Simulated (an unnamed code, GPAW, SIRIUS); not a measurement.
**TaRu: programs and potentials compared**

```
Ta Ru
1.0
     3.05300    0.00000    0.00000
     0.00000    3.05300    0.00000
     0.00000    0.00000    3.38900
Ta Ru
1 1
Direct
  0.50000 0.50000 0.50000
  0.00000 0.00000 0.00000
```

Alike in all runs: task single point; functional PBEsol; k mesh 9 × 9 × 8; occupations fermi-dirac, width 0.05 eV; no spin polarisation; no spin-orbit coupling. Pressure is positive in compression and, in plane waves, holds the error of the finite cutoff.

| program and potentials | plane-wave cutoff (eV) | notes | pressure (GPa) |
| --- | --- | --- | --- |
| SIRIUS, PseudoDojo 0.4.1 PBEsol standard (scalar relativistic) | 1152 | - | -4.85 |
| unnamed code, all-electron LAPW, scalar-relativistic | - | - | -4.96 |
| GPAW, PAW data sets generated for this functional | 600 | - | -4.96 |

The pressure spans -4.96 (unnamed code, all-electron LAPW, scalar-relativistic) to -4.85 GPa (SIRIUS, PseudoDojo 0.4.1 PBEsol standard (scalar relativistic)), with all-electron results at -4.96.

The functional is the same throughout but for its coding, so the spread measures potentials, basis and numerics; runs on potential files found faulty are left out.

Wall time with 2 atoms in the input: PBEsol single point in the unnamed code, 39 s, on one thread of Arm Neoverse V2. The hosts were shared, and the unnamed code was a development build.
